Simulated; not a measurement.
**SiO2 and the effect of the choice of potentials or basis**

```
Si O
1.0
     4.91656    0.00000    0.00000
    -2.45828    4.25786    0.00000
     0.00000    0.00000    5.43163
Si O
3 6
Direct
  0.46880 0.00000 0.66667
  0.53120 0.53120 0.00000
  0.00000 0.46880 0.33333
  0.73144 0.14454 0.45218
  0.85546 0.58690 0.11885
  0.41310 0.26856 0.78551
  0.26856 0.41310 0.21449
  0.58690 0.85546 0.88115
  0.14454 0.73144 0.54782
```

The cell comes from a database or a generator and needn't be the stable form of this composition.

Kept alike: task single point; functional PBE; k mesh 6 × 6 × 5; occupations fermi-dirac, width 0.05 eV; no spin polarisation. Program: an electronic-structure code. Cutoffs run from 930 to 1380 eV. The mesh is that of the run's cell of 9 atoms. No spin-orbit coupling.

```csv
choice of potentials or basis,pressure (GPa)
NC,5.69
built-in PAW (files of its older set among them),5.47
JTH PAW,3.72
PseudoDojo standard (PBE files),5.00
PseudoDojo stringent (PBE files),5.30
SPMS NC,5.03
```

Pressure is positive in compression, with a Pulay correction for the finite cutoff.

The pressure runs from 3.72 (JTH PAW) to 5.69 GPa (NC).

Cost: 6 timed runs behind this (PBE single point; inputs of 9 atoms) needed 7.1 to 20 s of wall time each (median 10 s), on 4 threads of Arm Neoverse V2. Launch command: `dft run input.yaml --threads 4 --pin off --max-ram 11264MiB --backend cpu --events-out ev --progress --plain --runs-dir out`. The hosts were shared, and the program was a development build.
